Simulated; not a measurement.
The system is SO2.

```
S O
1.0
     6.07000    0.00000    0.00000
     0.00000    2.97000    3.07000
     0.00000   -2.97000    3.07000
S O
2 4
Direct
  0.50000 0.50000 0.50000
  0.00000 0.00000 0.00000
  0.64000 0.46800 0.76800
  0.36000 0.76800 0.46800
  0.86000 0.96800 0.26800
  0.14000 0.26800 0.96800
```

* Program: an electronic-structure code
* Task: single point
* Functional: PBE
* Potentials or basis: built-in PAW
* Cutoff: 420 eV (not typed: the program's choice for these potentials)
* k mesh: 5 × 6 × 6
* Occupations: fermi-dirac, width 0.05 eV
* Spin: no spin polarisation

On this cell: pressure 5.9 GPa; largest force 2.051 eV/Å; band gap on the k mesh 2.78 eV, indirect (least direct gap 3.41 eV).

The same run follows on a disturbed copy (atoms moved at random, drawn with an rms of 0.05 Å):

```xyz
6
Lattice="6.0700 0.0000 0.0000 0.0000 2.9700 3.0700 0.0000 -2.9700 3.0700" Properties=species:S:1:pos:R:3 pbc="T T T"
S     3.0187    0.0319    3.0753
S     0.0167    0.0149   -0.0092
O     3.8535   -0.8510    3.7397
O     2.1888    0.9208    3.8115
O     5.1708    2.0843    3.8146
O     0.8465   -2.1208    3.7713
```

Problem. What does the disturbed cell give?

Solution. The energy moves by +60.5 meV/atom; pressure 8.9 GPa; largest force 6.880 eV/Å; band gap on the k mesh 2.75 eV, indirect (least direct gap 3.38 eV).

Forces on the atoms (eV/Å):
```
S   -1.603  1.798 -4.035
S   -4.527 -4.548 -2.482
O    2.884 -3.062  2.646
O   -1.252  1.269  1.397
O    1.033  0.983 -0.684
O    3.465  3.560  3.159
```

Stress tensor (GPa, compression positive):
```
 9.03 -2.32  6.13
-2.32  9.73  3.19
 6.13  3.19  7.86
```

Caveats: odd divisions of the mesh miss points on the zone boundary, where band edges often lie, so the gap on the mesh can be too wide; forces of over 1 eV/Å show positions far from the minimum, so gaps and moduli don't describe the material at rest (some runs).

A k mesh can miss the band edges.

Time and hardware: of two timed runs behind this (PBE single point; inputs of 6 atoms), the shorter took 5.5 s of wall time and the longer 21 s, on 2 threads of Arm Neoverse V1. Launch command: `dft run input.yaml --threads 2 --pin off --max-ram 5120MiB --backend cpu --events-out ev --progress --plain --runs-dir out`. The hosts were shared, and the program was a development build.
